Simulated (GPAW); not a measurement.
Write an ASE script for GPAW 26.7.0 that does the following.

```yaml
Task: equation of state
Functional: r2SCAN
Dispersion: D4
Potentials_or_basis: GPAW PAW data sets (gpaw-data 1.2.1)
Cutoff: 800 eV
Basis: pw
k_mesh: 8 × 8 × 8
Occupations: fermi-dirac, width 0.05 eV
Spin: no spin polarisation
Maxiter: 150
Eos_scales: "[0.94, 0.96, 0.98, 1.0, 1.02, 1.04, 1.06]"
```

The structure of ZrC lies in ZrC.cif:

```cif
data_ZrC
_cell_length_a 3.34461508
_cell_length_b 3.34461508
_cell_length_c 3.34461508
_cell_angle_alpha 60.00000000
_cell_angle_beta 60.00000000
_cell_angle_gamma 60.00000000
_space_group_name_H-M_alt 'P1'
_space_group_name_Hall 'P 1'
_space_group_IT_number 1
loop_
_space_group_symop_operation_xyz
'x,y,z'
loop_
_atom_site_label
_atom_site_type_symbol
_atom_site_symmetry_multiplicity
_atom_site_Wyckoff_symbol
_atom_site_fract_x
_atom_site_fract_y
_atom_site_fract_z
_atom_site_occupancy
Zr1 Zr 1 a 0.5000000000 0.5000000000 0.5000000000 1
C1 C 1 a 0.0000000000 0.0000000000 0.0000000000 1
```

These files were run (other wordings do the same):

run.py

```python
from ase.calculators.mixing import SumCalculator
from ase.eos import EquationOfState
from ase.io import Trajectory, read
from ase.units import GPa
from dftd4.ase import DFTD4
from gpaw import GPAW, PW

atoms = read('ZrC.cif')

traj = Trajectory('eos.traj', 'w')
volumes, energies = [], []
for x in [0.94, 0.96, 0.98, 1.0, 1.02, 1.04, 1.06]:
    a = atoms.copy()
    a.set_cell(atoms.cell * x**(1 / 3), scale_atoms=True)
    calc = GPAW(mode=PW(800),
                xc='MGGA_X_R2SCAN+MGGA_C_R2SCAN',
                kpts={'size': (8, 8, 8), 'gamma': True},
                occupations={'name': 'fermi-dirac', 'width': 0.05},
                nbands=18,
                convergence={'density': 1e-05, 'energy': 1e-05},
                maxiter=150,
                txt=f'eos-{x:.2f}.txt')
    a.calc = SumCalculator([calc, DFTD4(method='r2scan')])
    energies.append(a.get_potential_energy())
    volumes.append(a.get_volume())
    p = -a.get_stress()[:3].mean() / GPa
    calc.write(f'eos-{x:.2f}.gpw')
    traj.write(a)
    print(f'{x:.2f} {volumes[-1]:10.4f} A^3 {energies[-1]:14.6f} eV {p:9.3f} GPa', flush=True)

v0, e0, B = EquationOfState(volumes, energies, eos='birchmurnaghan').fit()
print(f'V0 = {v0:.4f} A^3, E0 = {e0:.6f} eV, B0 = {B / GPa:.2f} GPa')
```

Potentials or basis: GPAW PAW data sets (gpaw-data 1.2.1), pw.

Command:

```bash
$ OMP_NUM_THREADS=1 python run.py
```

It gave:

The equilibrium volume is 12.99 Å³/atom (rough: see the caveat). The bulk modulus is 231 GPa (rough).

Caveat: the PAW data sets were made with another functional, which shifts forces and pressure a little.

Wall time 6.7 min on 1 thread of Arm Neoverse V1 (shared host), peak memory 0.79 GiB.
